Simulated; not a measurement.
Crystal: TlCu2S2 (Thalcusite).

```
CELL_PARAMETERS angstrom
-1.88855 1.88855 6.68955
1.88855 -1.88855 6.68955
1.88855 1.88855 -6.68955
ATOMIC_POSITIONS crystal
Tl 0.00000 0.00000 0.00000
Cu 0.25000 0.75000 0.50000
Cu 0.75000 0.25000 0.50000
S 0.64000 0.64000 0.00000
S 0.36000 0.36000 0.00000
```

```yaml
Program: an electronic-structure code
Task: relaxation of cell and atoms
Functional: PBEsol
Dispersion: D3(BJ)
Potentials_or_basis: built-in PAW
Cutoff: "420 eV (not typed: the program's choice for these potentials)"
k_mesh: 7 × 7 × 7
Occupations: fermi-dirac, width 0.05 eV
Spin: no spin polarisation
```

At the start: volume 19.09 Å³/atom.

Question: Where does the relaxation end?

Answer: It ends after 6 steps and the volume is 17.27 Å³/atom (-9.5 %); space group I4/mmm (No. 139, to 0.05 Å).

The path:
```tsv
step	energy change (eV)	largest force (eV/Å)	volume (Å³)
1	0.0000	0.9609	95.44
2	-0.2170	0.5841	89.01
3	-0.2669	0.1430	85.68
4	-0.2696	0.0141	86.43
5	-0.2696	0.0013	86.37
6	-0.2666	0.0015	86.37
```

Final structure:
```cif
data_structure
_symmetry_space_group_name_H-M 'P 1'
_symmetry_Int_Tables_number 1
_cell_length_a 7.0227
_cell_length_b 7.0227
_cell_length_c 7.0227
_cell_angle_alpha 149.999
_cell_angle_beta 149.999
_cell_angle_gamma 42.943
_cell_volume 86.37
loop_
_atom_site_label
_atom_site_type_symbol
_atom_site_fract_x
_atom_site_fract_y
_atom_site_fract_z
_atom_site_occupancy
Tl1 Tl 0.00000 0.00000 0.00000 1
Cu1 Cu 0.25000 0.75000 0.50000 1
Cu2 Cu 0.75000 0.25000 0.50000 1
S1 S 0.64182 0.64182 0.00000 1
S2 S 0.35818 0.35818 0.00000 1
```

Caveat: the plane-wave basis is chosen anew once the cell has moved, so the energies of steps on either side of that aren't comparable; the run has no spin polarisation; pairwise dispersion overbinds metals, which lowers pressure and volume; the PAW data sets come from PBE, with cores solved anew for the run's functional, which leaves a small shift of forces and pressure.

Time and hardware: the PBEsol+D3(BJ) cell relaxation behind this (5 atoms in its input) needed 27 s (wall time) on 2 threads of Arm Neoverse V2, with a peak memory of 0.48 GiB. The command was `dft run input.yaml --threads 2 --pin off --max-ram 5632MiB --backend cpu --events-out ev --progress --plain --runs-dir out`. The host was shared, and the program was a development build.
